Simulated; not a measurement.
# NaSmSe2 (P1): convergence with wavefunction cutoff

Aim: find how far wavefunction cutoff must go before the results for NaSmSe2 settle, at LDA. This setting moves, with any that are tied to it; all else stays.

All numbers are computed with an electronic-structure code; they aren't measurements. Logs are shortened: lines on timing, memory, paths and dates and some standing lists are left out, and cuts for length are marked.

### Step 1. The cell of the first run

The typed cell holds 4 atoms: a = 7.349 Å, b = 7.349 Å, c = 7.349 Å, α = 33.30°, β = 33.30°, γ = 33.30°.

The cell comes from a database or a generator and needn't be the stable form of this composition.

The cell isn't the ideal one: atoms moved at random, drawn with an rms of 0.05 Å.

### Step 2. With wavefunction cutoff 200 eV

input.yaml

```yaml
crystal:
  lattice:
    - [2.1053669524, 1.2155341767, 6.93502134]
    - [-2.1053669524, 1.2155341767, 6.93502134]
    - [0.0, -2.4310683534, 6.93502134]
  atoms:
    - { symbol: Sm, position: [0.490205, 0.484091, 0.52628], spin: 5.0 }
    - { symbol: Se, position: [0.251422, 0.243598, 0.244738] }
    - { symbol: Se, position: [0.756568, 0.75862, 0.750035] }
    - { symbol: Na, position: [2.3e-05, -0.008345, 0.006184] }
hamiltonian:
  xc: lda
  pseudopotentials: { kind: paw }
magnetization:
  spin_polarized: true
kpoints:
  mp_grid: { grid: [5, 5, 5] }
scf:
  occupations: { method: methfessel_paxton, width: 0.1 }
output:
  forces: true
  stress: true
  eigenvalues: true
basis:
  ecutwfc: "200 eV"
```

Potentials or basis: built-in PAW.

The run is started by

```console
> dft run input.yaml --threads 2 --pin off --max-ram 5632MiB --backend cpu --events-out ev --progress --plain --runs-dir out
```

Log:

```text
Warning: basis.ecutwfc = 200 eV is below the records' recommended 420 eV, and the density's cutoff is lower with it unless basis.ecutrho_ratio is high enough to keep the records' density cutoff: compare with a run at a higher cutoff
Warning: where an SCF of this run starts from atoms to list the orders of its open shells, Sm (site 0, from 0) starts with 5.22 μB on its 4f shell, in the place of the 5.00 μB that the deck gives it: an open f shell starts with all that it can hold by Hund's first rule. To start from spheres of the given moment, type scf.initial_density.shell_occupations: []
Warning: RAYON_NUM_THREADS=2 ignored (pool sized by the plan → 2); use --threads N
basis.fft_grid_basis auto: the FFT boxes are laid along the combinations [[1, 0, -1], [0, 1, -1], [0, 0, 1]] of the cell's own vectors, 4.211, 4.211 and 7.349 Å long. The dense box has 20×20×36 points. Along the cell's own vectors, as sized, it would have 36×36×36, 3.24 times as many. basis.fft_grid_basis: typed keeps the cell's own vectors: state it where this run's energies or levels are differenced outside the engine with another run's, or held beside a run that keeps those vectors.
Engine: dft, x86_64-unknown-linux-gnu
Pseudopotentials: kind: paw
Pseudopotential: Sm, paw, valence charge 16, recommended cutoff 420 eV (normal), Sm.paw
Pseudopotential: Se, paw, valence charge 16, recommended cutoff 420 eV (normal), Se.paw
Pseudopotential: Na, paw, valence charge 9, recommended cutoff 420 eV (normal), Na.paw
Functional definition: SPW92
  exchange = slater_x
  correlation = pw_c
Crystal: 4 atoms, lattice volume = 106.486 Å³
Basis set: ecut = 200 eV, 675 PW (Γ), FFT grids on a1−a3, a2−a3, a3
Bands: 38, of which v1, the nominal top of the filled ones, is band 29 counted from 1 (28 counted from 0)
Symmetry: 1 space group operations
Space group: P1 (ITA 1), of the structure as read, at distance tolerance 4.7e-5 Å
Magnetic group: BNS 1.1 (UNI 1), of the structure as read, at distance tolerance 4.7e-5 Å
k-points: 63 of 125 (time reversal used)
Non-local potential: Sm, projectors of the file, l = 0: 3, l = 1: 2, l = 2: 2, l = 3: 3
Non-local potential: Se, projectors of the file, l = 0: 2, l = 1: 2, l = 2: 3, l = 3: 1
Non-local potential: Na, projectors of the file, l = 0: 3, l = 1: 2, l = 2: 1
PAW form: soft (Blöchl's): semilocal exchange-correlation on the pseudo side does not see the compensation charge
PAW frozen core: Sm, regenerated for the run's functional, and the local potential with it (the file was generated under x = pbe(κ = 0.804, μ = 0.2195149727645171), c = pbe(β = 0.06672455060314922))
PAW frozen core: Se, regenerated for the run's functional, and the local potential with it (the file was generated under x = pbe(κ = 0.804, μ = 0.2195149727645171), c = pbe(β = 0.06672455060314922))
[... 33 lines left out ...]
SCF iter  20: F=-20268.976666 eV  HF=-20268.976666 eV  |F-HF|=6.17e-8  |Δ(HF+E_count)|=   6.63e-8  S|Δr|=    0.00e0  Δρ=3.99e-6 (↑3.99e-6 ↓1.47e-6)  dr2=7.45e-8  dr2_m=3.32e-9  M=5.007 μB ∫|m|=6.109 μB  ethr=1.75e-10  ⟨swp⟩=7.9  Hψ=15857  notcnv=0
SCF 1 converged in 20 iterations: F = -20268.976666 eV  dr2 = 7.45e-8
this state was not tested for a lower state beside it, because cold or Methfessel-Paxton smearing, or corrected tetrahedra, fill the levels in a way that the test cannot read (fill_not_monotonic; see scf.lower_state_search)
SCF converged after 20 iterations
Magnetization: 5.0070 μB (31.0035 up, 25.9965 down)
Absolute magnetization: 6.0882 μB (∫|ρ↑−ρ↓|, with the PAW one-centre terms)
Spin contamination: 0.3961 ħ² per cell (⟨S²⟩ above its minimum at these occupations)
Per-site moments (μB) at R_I (Å): [(5.49637881483547, 1.179531019704195), (-0.20555462152903758, 1.179531019704195), (-0.20608282319266422, 1.1840214205034905), (-0.008341455752191026, 1.2397468652047021)]
Free energy (F): -20268.976666 eV
Harris-Foulkes:  -20268.976666 eV  (|F-HF|=6.17e-8)
Internal energy: -20268.974271 eV  (E = F + TS)
E sigma→0 (E₀):  -20268.976067 eV
Entropy (-TS):   -0.002395 eV (-0.599 meV/atom)
Fermi energy:    6.412726 eV
Step filling:    the computed levels leave a gap of 0.0016 eV = 0.0 smearing widths at the electron count; against every level under it full and every level over it empty, smearing changes F+E_penalty+E_count by -0.747 meV and its σ→0 estimate by -0.148 meV
--- Per-component energies (eV) ---
  E_band       = -1102.904251
  E_kinetic    = 725.242727
  E_local      = -7986.452671  (includes V_loc(G=0)·N_el)
  E_nonlocal   = -574.637770
  E_hartree    = 3607.585063
  E_xc         = -426.869587
  E_vxc        = -447.196964  (∫ρ·V_xc dr)
  E_paw        = -10013.621289  (= ΣΔE_a)
  E_vpaw       = -34.979707  (= ΣTr[D̂ρ^β])
  E_aug_tail   = -0.041732  (compensation charges beyond the density's cutoff)
  E_ewald      = -5605.744732
  E_core_change = 5.565720  (= ΣΔE_core)
  E_smearing   = -0.002395  (= −TS)
  E_closure    = 0.000000  (closes the sum)
  Σ components = -20268.976666   (vs F -20268.976666, Δ=0.00e0)
--- Forces (eV/Å), atoms counted from 1 ---
  atom   1  Sm    -0.06178010     0.79855453     0.12077192
  atom   2  Se    -0.01728419    -0.43699736    -0.07638384
  atom   3  Se     0.09297283    -0.44962161    -0.09715935
  atom   4  Na    -0.01391697     0.08804313     0.05278122
  max |Σ_I F_I| component: 2.13e-5 eV/Å
--- Stress (GPa, compression-positive) ---
       -1.026927      -0.077916      -0.223151
       -0.077916      -1.260850      -0.066845
       -0.223153      -0.066846      -3.188083
  P = ⅓ Tr σ = -1.8253 GPa (-18.253 kbar)
--- Band table (eV; the first three rows and the last of 126) ---
  k-point 0 ↑: bands = ["-44.8899", "-42.6951", "-42.6838", "-42.6816", "-42.6538", "-42.6506", "-42.6478", "-42.6393", "-42.6357", "-42.6331", "-42.6301", "-32.6868", "-17.0639", "-17.0466", "-17.0463", "-12.0905", "-11.9529", "-11.9492", "-5.2503", "-4.5066", "3.4801", "5.2463", "5.2603", "5.4769", "5.8853", "5.8866", "6.1261", "6.3748", "6.3791", "6.7791", "6.9202", "7.1038", "7.1133", "9.6781", "10.2654", "10.3016", "10.5631", "11.4761"]
  k-point 1 ↑: bands = ["-44.8913", "-42.7163", "-42.7038", "-42.7015", "-42.6807", "-42.6793", "-42.6635", "-42.6564", "-42.6497", "-42.6490", "-42.6337", "-32.6885", "-17.1038", "-17.0675", "-17.0576", "-12.0666", "-12.0459", "-11.9703", "-5.0307", "-4.5688", "3.8810", "4.8688", "5.1241", "5.2711", "5.6714", "5.7247", "5.9566", "6.2076", "6.2978", "6.3000", "6.4869", "6.7496", "6.7636", "9.8874", "10.5193", "10.9371", "11.3908", "11.9637"]
  k-point 2 ↑: bands = ["-44.8897", "-42.7181", "-42.6994", "-42.6949", "-42.6933", "-42.6744", "-42.6740", "-42.6617", "-42.6610", "-42.6345", "-42.6255", "-32.6815", "-17.0984", "-17.0765", "-17.0492", "-12.2045", "-12.0091", "-11.9945", "-4.8178", "-4.5046", "3.9750", "4.4017", "4.9073", "5.2092", "5.5019", "5.7101", "5.9372", "6.0586", "6.1897", "6.2121", "6.2218", "6.4165", "6.6888", "9.4623", "11.7276", "11.9123", "11.9851", "12.6862"]
  k-point 62 ↓: bands = ["-44.8895", "-42.7516", "-42.7458", "-42.7406", "-42.7284", "-42.7095", "-42.6938", "-42.6873", "-42.6759", "-42.6632", "-42.6534", "-30.0828", "-17.0864", "-17.0538", "-17.0530", "-10.3332", "-10.0148", "-10.0027", "-4.9778", "-4.5514", "3.7811", "4.2570", "5.2232", "5.2420", "5.6691", "5.8894", "9.3264", "9.4634", "9.6471", "9.7052", "9.7776", "9.8316", "9.9201", "10.0412", "11.6660", "12.1455", "12.7018", "12.8319"]
```

Wall time 9.7 s (2 threads of Intel Xeon 6975P-C (Granite Rapids), shared host); peak memory 0.49 GiB.

What came out:

```
Free energy            : -20268.9767 eV
Pressure               : -1.8 GPa
Band gap on the k mesh : none (metal or under the smearing width)
Net moment             : 5.01 μB per cell
Absolute moment        : 6.09 μB per cell
Site moments           : Sm +5.50; Se -0.21; Na -0.01 μB
```

### Step 3. With wavefunction cutoff 250 eV

input.yaml: that of step 2 with these lines changed.

```diff
@@ -24,2 +24,2 @@
 basis:
-  ecutwfc: "200 eV"
+  ecutwfc: "250 eV"
```

Potentials or basis: built-in PAW.

The run is started by

```console
> dft run input.yaml --threads 2 --pin off --max-ram 5632MiB --backend cpu --events-out ev --progress --plain --runs-dir out
```

Run time: 13 s. Hardware: 2 threads of Intel Xeon 6975P-C (Granite Rapids), shared host; peak memory 0.53 GiB.

Results:

* Free energy: -20284.9615 eV
* Pressure: -2.4 GPa
* Band gap on the k mesh: none (metal or under the smearing width)
* Net moment: 5.00 μB per cell
* Absolute moment: 5.97 μB per cell
* Site moments: Sm +5.38; Se -0.18; Na -0.01 μB

### Step 4. With wavefunction cutoff 300 eV

input.yaml: that of step 3 with these lines changed.

```diff
@@ -24,2 +24,2 @@
 basis:
-  ecutwfc: "250 eV"
+  ecutwfc: "300 eV"
```

The run is started by

```console
> dft run input.yaml --threads 2 --pin off --max-ram 5632MiB --backend cpu --events-out ev --progress --plain --runs-dir out
```

Run time: 18 s. Hardware: 2 threads of Intel Xeon 6975P-C (Granite Rapids), shared host; peak memory 0.55 GiB.

What came out:

| Quantity | Value |
| --- | --- |
| Free energy | -20287.3810 eV |
| Pressure | -3.0 GPa |
| Band gap on the k mesh | none (metal or under the smearing width) |
| Net moment | 5.00 μB per cell |
| Absolute moment | 5.91 μB per cell |
| Site moments | Sm +5.33; Se -0.17; Na -0.01 μB |

### Step 5. With wavefunction cutoff 350 eV

input.yaml: that of step 4 with these lines changed.

```diff
@@ -24,2 +24,2 @@
 basis:
-  ecutwfc: "300 eV"
+  ecutwfc: "350 eV"
```

The run is started by

```console
> dft run input.yaml --threads 2 --pin off --max-ram 5632MiB --backend cpu --events-out ev --progress --plain --runs-dir out
```

Run time: 23 s. Hardware: 2 threads of Intel Xeon 6975P-C (Granite Rapids), shared host; peak memory 0.59 GiB.

What came out:

| Property | Result |
| --- | --- |
| Free energy | -20287.5797 eV |
| Pressure | -3.0 GPa |
| Band gap on the k mesh | none (metal or under the smearing width) |
| Net moment | 5.00 μB per cell |
| Absolute moment | 5.89 μB per cell |
| Site moments | Sm +5.32; Se -0.17; Na -0.01 μB |

### Step 6. With wavefunction cutoff 400 eV

input.yaml: that of step 5 with these lines changed.

```diff
@@ -24,2 +24,2 @@
 basis:
-  ecutwfc: "350 eV"
+  ecutwfc: "400 eV"
```

Potentials or basis: built-in PAW.

The run is started by

```console
> dft run input.yaml --threads 2 --pin off --max-ram 5632MiB --backend cpu --events-out ev --progress --plain --runs-dir out
```

It took 25 s on 2 threads of Intel Xeon 6975P-C (Granite Rapids), shared host; peak memory 0.66 GiB.

The run converged. Its results:

```yaml
Free_energy: -20287.5889 eV
Pressure: -3.0 GPa
Band_gap_on_the_k_mesh: none (metal or under the smearing width)
Net_moment: 5.00 μB per cell
Absolute_moment: 5.89 μB per cell
Site_moments: Sm +5.32; Se -0.17; Na -0.01 μB
```

### Step 7. With wavefunction cutoff 450 eV

input.yaml: that of step 6 with these lines changed.

```diff
@@ -24,2 +24,2 @@
 basis:
-  ecutwfc: "400 eV"
+  ecutwfc: "450 eV"
```

The run is started by

```console
> dft run input.yaml --threads 2 --pin off --max-ram 5632MiB --backend cpu --events-out ev --progress --plain --runs-dir out
```

Run time: 30 s. Hardware: 2 threads of Intel Xeon 6975P-C (Granite Rapids), shared host; peak memory 0.7 GiB.

Results (log left out):

| Property | Result |
| --- | --- |
| Free energy | -20287.5919 eV |
| Pressure | -3.0 GPa |
| Band gap on the k mesh | none (metal or under the smearing width) |
| Net moment | 5.00 μB per cell |
| Absolute moment | 5.90 μB per cell |
| Site moments | Sm +5.32; Se -0.17; Na -0.01 μB |

### Step 8. With wavefunction cutoff 500 eV

input.yaml: that of step 7 with these lines changed.

```diff
@@ -24,2 +24,2 @@
 basis:
-  ecutwfc: "450 eV"
+  ecutwfc: "500 eV"
```

The run is started by

```console
> dft run input.yaml --threads 2 --pin off --max-ram 5632MiB --backend cpu --events-out ev --progress --plain --runs-dir out
```

Wall time 38 s (2 threads of Intel Xeon 6975P-C (Granite Rapids), shared host); peak memory 0.77 GiB.

The run converged. Its results:

```yaml
Free_energy: -20287.5938 eV
Pressure: -3.0 GPa
Band_gap_on_the_k_mesh: none (metal or under the smearing width)
Net_moment: 5.00 μB per cell
Absolute_moment: 5.90 μB per cell
Site_moments: Sm +5.32; Se -0.17; Na -0.01 μB
```

### Step 9. With wavefunction cutoff 600 eV

input.yaml: that of step 8 with these lines changed.

```diff
@@ -24,2 +24,2 @@
 basis:
-  ecutwfc: "500 eV"
+  ecutwfc: "600 eV"
```

Potentials or basis: built-in PAW.

The run is started by

```console
> dft run input.yaml --threads 2 --pin off --max-ram 5632MiB --backend cpu --events-out ev --progress --plain --runs-dir out
```

Wall time 41 s (2 threads of Intel Xeon 6975P-C (Granite Rapids), shared host); peak memory 0.89 GiB.

It converged, with:

| Item | Value |
| --- | --- |
| Free energy | -20287.5950 eV |
| Pressure | -3.0 GPa |
| Band gap on the k mesh | none (metal or under the smearing width) |
| Net moment | 5.00 μB per cell |
| Absolute moment | 5.90 μB per cell |
| Site moments | Sm +5.32; Se -0.17; Na -0.01 μB |

### Step 10. With wavefunction cutoff 800 eV

input.yaml: that of step 9 with these lines changed.

```diff
@@ -24,2 +24,2 @@
 basis:
-  ecutwfc: "600 eV"
+  ecutwfc: "800 eV"
```

The run is started by

```console
> dft run input.yaml --threads 2 --pin off --max-ram 5632MiB --backend cpu --events-out ev --progress --plain --runs-dir out
```

Run time: 64 s. Hardware: 2 threads of Intel Xeon 6975P-C (Granite Rapids), shared host; peak memory 1.2 GiB.

Results (log left out):

* Free energy: -20287.5960 eV
* Pressure: -3.0 GPa
* Band gap on the k mesh: none (metal or under the smearing width)
* Net moment: 5.00 μB per cell
* Absolute moment: 5.90 μB per cell
* Site moments: Sm +5.32; Se -0.17; Na -0.01 μB

### Step 11. Summary

```
wavefunction cutoff  energy less the tightest run, at zero smearing (meV/atom)  pressure (GPa)  absolute moment (μB)  SCF cycles  CPU time (s)  peak memory (GiB)
             200 eV                                                    4655.23           -1.83                  6.09          20            18               0.49
             250 eV                                                     658.51           -2.41                  5.97          22            26               0.53
             300 eV                                                      53.76           -2.96                  5.91          24            34               0.55
             350 eV                                                       4.08           -3.02                  5.89          24            44               0.59
             400 eV                                                       1.77           -3.03                  5.89          24            49               0.66
             450 eV                                                       1.03           -3.03                  5.90          24            59                0.7
             500 eV                                                       0.55           -3.03                  5.90          24            74               0.77
             600 eV                                                       0.27           -3.03                  5.90          24            80               0.89
             800 eV                                                       0.00           -3.03                  5.90          24           120                1.2
```

Against the tightest run, the energy stays within 1 meV/atom from 500 eV on; the pressure stays within 0.1 GPa from 300 eV on; the absolute moment stays within 0.02 μB from 300 eV on. The tightest run that finished is the yardstick and may itself not be fully converged.

Caveats: the magnetic or orbital state may not be the lowest; spin-orbit coupling is left out, which moves the levels of the heavy elements; without U or exact exchange the f levels are misplaced, which can close gaps and shift moments and volumes; the PAW data sets come from PBE, with cores solved anew for the run's functional, which leaves a small shift of forces and pressure.
